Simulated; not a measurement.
Crystal: Te2Au.

```
CELL_PARAMETERS angstrom
3.59735 -2.20730 0.00000
3.59735 2.20730 0.00000
-0.00336 0.00000 5.07030
ATOMIC_POSITIONS crystal
Au 0.00000 0.00000 0.00000
Te 0.31065 0.31065 0.71167
Te 0.68935 0.68935 0.28833
```

```yaml
Program: an electronic-structure code
Task: relaxation of cell and atoms
Functional: PBEsol
Dispersion: D4
Potentials_or_basis: built-in PAW
Cutoff: "420 eV (not typed: the program's choice for these potentials)"
k_mesh: 7 × 7 × 5
Occupations: fermi-dirac, width 0.05 eV
Spin: no spin polarisation
```

At the start: volume 26.84 Å³/atom.

Q: Where does the relaxation end?

A: It ends after 9 steps and the volume is 24.74 Å³/atom (-7.8 %); space group P-3m1 (No. 164, to 0.05 Å).

Step by step:
```tsv
step	energy change (eV)	largest force (eV/Å)	volume (Å³)
1	0.0000	0.1318	80.52
2	-0.0965	0.4455	72.75
3	-0.1484	0.2262	74.25
4	-0.1534	0.3021	74.73
5	-0.1623	0.0640	74.03
6	-0.1641	0.0048	74.17
7	-0.1642	0.0030	74.21
8	-0.1642	0.0010	74.23
9	-0.1628	0.0007	74.23
```

Final structure:
```yaml
crystal:
  lattice:
    - [3.56543, -2.05879, 0.00060]
    - [3.56543, 2.05879, 0.00060]
    - [-0.00249, 0.00000, 5.05632]
  atoms:
    - { symbol: Au, position: [0.00000, 0.00000, 0.00000] }
    - { symbol: Te, position: [0.33337, 0.33337, 0.70906] }
    - { symbol: Te, position: [0.66663, 0.66663, 0.29094] }
```

Caveat: the plane-wave basis is chosen anew once the cell has moved, so the energies of steps on either side of that aren't comparable; the PAW data sets come from PBE, with cores solved anew for the run's functional, which leaves a small shift of forces and pressure.

The PBEsol+D4 cell relaxation behind this (3 atoms in its input) took 11 s (wall time) on 2 threads of AMD EPYC 9R45 (Zen 5), with a peak memory of 0.51 GiB. Launch command: `dft run input.yaml --threads 2 --pin off --max-ram 5632MiB --backend cpu --events-out ev --progress --plain --runs-dir out`. The host was shared, so the time is rough. The program was a development build.
